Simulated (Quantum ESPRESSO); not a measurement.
LiO under changes of volume

One of the cells (7.608 Å³/atom); the others are scaled copies at fixed shape and fractional positions:

```
CELL_PARAMETERS angstrom
2.67161 0.00000 0.00000
0.00000 2.67161 0.00000
0.00000 0.00000 2.13188
ATOMIC_POSITIONS crystal
O 0.50000 0.50000 0.50000
Li 0.00000 0.00000 0.00000
```

The cell comes from a database or a generator and needn't be the stable form of this composition.

```yaml
Program: Quantum ESPRESSO 7.5
Functional: PBE
Potentials_or_basis: SSSP 1.3 efficiency PBE
Cutoff: 748 eV
Density_cutoff: 5987 eV
k_mesh: 10 × 10 × 12
Occupations: fermi-dirac, width 0.05 eV
Spin: no spin polarisation
```

```tsv
volume (Å³/atom)	energy over the lowest point (meV/atom)	pressure (GPa)
7.152	4.68	4.6
7.304	1.29	2.3
7.456	0.00	0.2
7.608	0.60	-1.7
7.760	2.90	-3.4
7.912	?	?
8.065	11.92	-6.2
```

Problem. What does the run at 7.912 Å³/atom give?

Solution. Energy over the lowest point 6.72 meV/atom; pressure -4.9 GPa.

Worked out: A Birch-Murnaghan fit of order 3 (a polynomial in V^(-2/3)) to the other rows has its minimum at 7.48 Å³/atom with B0 = V·E''(V) = 96 GPa and B' = 4.4 at fixed shape and positions, which overstates the stiffness. It gives 6.71 meV/atom at 7.912 Å³/atom, against the run's 6.72, and -dE/dV = -4.8 GPa, against -4.9.

Energies are extrapolated to zero smearing.

Caveats: an odd number of electrons without spin polarisation forces a metal; a magnetic or distorted state may lie lower.

Timing: 7 timed runs behind this (PBE single point; inputs of 2 atoms) took 9.2 to 11 s of wall time each (median 10 s), on one thread of Arm Neoverse V2. Launch command: `OMP_NUM_THREADS=1 pw.x -in pw.in > pw.out`. The hosts were shared with other jobs.
